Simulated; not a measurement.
# Relaxing MnGa15As16

The calculation used DFT r2SCAN, scalar-relativistic, plane waves, PAW. Run with 500 eV cutoff, 2×2×2 k-mesh, shifted by half a step, Gaussian smearing of 0.01 eV, collinear spin.

What was changed: Mn on a Ga site (Wyckoff letter a), charge +0, atoms relaxed at the host's cell.

With moments and this functional the run may sit in a state above the lowest one.

In a supercell of 32 atoms the defect feels its periodic images, and the cell reads as a metal on the mesh, so a level in the gap can't be told from a carrier in the bands.

Command:

```bash
dft run input.yaml --threads 8 --pin off --max-ram 20480MiB --backend cpu --events-out ev --progress --plain --runs-dir out
```

Input:

```yaml
crystal:
  lattice:
    - [5.6661215975, 5.6661215975, -5.6661215975]
    - [-5.6661215975, -5.6661215975, -5.6661215975]
    - [-5.6661215975, 5.6661215975, 5.6661215975]
  atoms:
    - { symbol: Mn, position: [0.2364588583, -0.012909955, 0.7377634558], spin: 4.0 }
    - { symbol: Ga, position: [0.5, 0.75, 0.75] }
    - { symbol: Ga, position: [0.75, 0.5, 0.75] }
    - { symbol: Ga, position: [0.75, 0.0, 0.25] }
    - { symbol: Ga, position: [0.0, 1.0, 0.0] }
    - { symbol: Ga, position: [0.25, 0.75, 0.0] }
    - { symbol: Ga, position: [0.5, 0.5, 0.0] }
    - { symbol: Ga, position: [0.75, 0.25, 0.0] }
    - { symbol: Ga, position: [0.0, 0.25, 0.75] }
    - { symbol: Ga, position: [0.5, 0.0, 0.5] }
    - { symbol: Ga, position: [0.75, 0.75, 0.5] }
    - { symbol: Ga, position: [0.0, 0.75, 0.25] }
    - { symbol: Ga, position: [0.25, 0.5, 0.25] }
    - { symbol: Ga, position: [0.5, 0.25, 0.25] }
    - { symbol: Ga, position: [0.0, 0.5, 0.5] }
    - { symbol: Ga, position: [0.25, 0.25, 0.5] }
    - { symbol: As, position: [0.2451084775, -0.0037879102, -0.0061121793] }
    - { symbol: As, position: [0.5, 0.75, 0.0] }
    - { symbol: As, position: [0.75, 0.5, 0.0] }
    - { symbol: As, position: [0.75, 0.0, 0.5] }
    - { symbol: As, position: [0.0, 0.0, 0.25] }
    - { symbol: As, position: [0.25, 0.75, 0.25] }
    - { symbol: As, position: [0.5, 0.5, 0.25] }
    - { symbol: As, position: [0.75, 0.25, 0.25] }
    - { symbol: As, position: [0.0, 0.25, 0.0] }
    - { symbol: As, position: [0.5036361073, 0.004245522, 0.7493362934] }
    - { symbol: As, position: [0.75, 0.75, 0.75] }
    - { symbol: As, position: [0.0121133873, 0.7671305376, 0.512992371] }
    - { symbol: As, position: [0.25, 0.5, 0.5] }
    - { symbol: As, position: [0.5, 0.25, 0.5] }
    - { symbol: As, position: [0.0, 0.5, 0.75] }
    - { symbol: As, position: [0.2443332672, 0.2322933042, 0.7316295384] }
  host:
    lattice:
      - [0.0, 2.8330607988, 2.8330607988]
      - [2.8330607988, 0.0, 2.8330607988]
      - [2.8330607988, 2.8330607988, 0.0]
    atoms:
      - { symbol: Ga, position: [0.0, 0.0, 0.0] }
      - { symbol: As, position: [0.75, 0.75, 0.75] }
basis:
  ecutwfc: 500
  xc_grid: 3
kpoints:
  mp_grid: { grid: [2, 2, 2], shift: [0.5, 0.5, 0.5] }
hamiltonian:
  xc: r2scan
scf:
  occupations: { method: gaussian, width: 0.01 }
output:
  forces: true
  stress: false
  eigenvalues: true
  populations: true
  charged_corrections:
    defect_position: [0.25, 0.0, 0.75]
    epsilon: [[13.587, 0.0, 0.0], [0.0, 13.587, 0.0], [0.0, 0.0, 13.587]]
magnetization:
  spin_polarized: true
relax:
  adjacent_minimum: "off"
  f_tol: 0.025
  max_steps: 45
```

F is the free energy.

Steps:

```json
{"step": "1", "F − F(1) (eV)": "0.0000", "largest force component (eV/Å)": "2.085"}
{"step": "2", "F − F(1) (eV)": "-0.4897", "largest force component (eV/Å)": "0.602"}
{"step": "3", "F − F(1) (eV)": "-0.5598", "largest force component (eV/Å)": "0.033"}
{"step": "4", "F − F(1) (eV)": "-0.5600", "largest force component (eV/Å)": "0.022"}
```

Relaxed structure:

```cif
data_structure
_symmetry_space_group_name_H-M 'P 1'
_symmetry_Int_Tables_number 1
_cell_length_a 9.8140
_cell_length_b 9.8140
_cell_length_c 9.8140
_cell_angle_alpha 109.471
_cell_angle_beta 109.471
_cell_angle_gamma 109.471
_cell_volume 727.64
loop_
_atom_site_label
_atom_site_type_symbol
_atom_site_fract_x
_atom_site_fract_y
_atom_site_fract_z
_atom_site_occupancy
Mn1 Mn 0.24956 0.99982 0.74929 1
Ga1 Ga 0.50063 0.75078 0.74981 1
Ga2 Ga 0.74973 0.49969 0.74934 1
Ga3 Ga 0.74987 0.99964 0.24939 1
Ga4 Ga 0.00022 0.99875 0.99937 1
Ga5 Ga 0.24960 0.74904 0.00145 1
Ga6 Ga 0.49926 0.49936 0.99801 1
Ga7 Ga 0.75231 0.25001 0.99958 1
Ga8 Ga 0.00020 0.24974 0.74840 1
Ga9 Ga 0.50070 0.00025 0.50060 1
Ga10 Ga 0.74720 0.74757 0.49713 1
Ga11 Ga 0.99880 0.74936 0.24957 1
Ga12 Ga 0.24990 0.49963 0.24930 1
Ga13 Ga 0.49923 0.24837 0.24896 1
Ga14 Ga 0.99875 0.49973 0.49898 1
Ga15 Ga 0.24960 0.25170 0.49880 1
As1 As 0.24984 0.99761 0.00072 1
As2 As 0.49977 0.75020 0.99960 1
As3 As 0.74970 0.49918 0.99887 1
As4 As 0.74976 0.99922 0.49885 1
As5 As 0.99976 0.99991 0.24957 1
As6 As 0.24975 0.74964 0.25131 1
As7 As 0.49799 0.49769 0.24726 1
As8 As 0.74960 0.24902 0.24857 1
As9 As 0.00185 0.24964 0.99927 1
As10 As 0.50289 0.00150 0.75124 1
As11 As 0.74981 0.74920 0.74872 1
As12 As 0.99641 0.74803 0.49784 1
As13 As 0.24969 0.50147 0.49919 1
As14 As 0.49973 0.24995 0.49971 1
As15 As 0.99964 0.49999 0.74955 1
As16 As 0.24991 0.25129 0.74736 1
```

The run converged. It took 10 min on 8 threads of Arm Neoverse V1 (shared host), peak memory 9.3 GiB.